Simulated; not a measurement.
# Lattice vibrations of Al2Ru at Γ

The calculation used DFT PBE, scalar-relativistic, plane waves, PAW. Settings: 420 eV plane-wave cutoff, Γ-centred 10×10×10 mesh, Gaussian smearing of 0.01 eV. No spin polarisation. Phonons by linear response, acoustic sum rule imposed.

The cell, relaxed at this level:
```
CELL_PARAMETERS angstrom
0.00000 4.02640 4.41781
2.36877 0.00000 4.41781
2.36877 4.02640 0.00000
ATOMIC_POSITIONS crystal
Al 0.07906 0.42094 0.07906
Al 0.42094 0.07906 0.42094
Al 0.17094 0.82906 0.17094
Al 0.82906 0.17094 0.82906
Ru 0.75000 0.75000 0.75000
Ru 0.50000 0.50000 0.50000
```

It was relaxed at this level from a Materials Project cell.

Task: Is this structure stable against zone-centre distortions?

Result: Yes, at Γ: no optical mode is imaginary. Strains and other wave vectors aren't tested by this run.

Task: List the optical modes at Γ (i marks imaginary ones).

Result:
```csv
frequency (cm⁻¹),degeneracy
127,1
174,1
203,1
219,1
231,1
234,1
238,1
258,1
288,1
336,1
341,1
369,1
379,1
403,1
457,1
```

Timing: the PBE phonon run behind this took 11 min (wall time) on one thread of Intel Xeon Platinum 8259CL (Skylake/Cascade Lake), with a peak memory of 2 GiB. The host was shared, so the time is rough. The program was a development build.
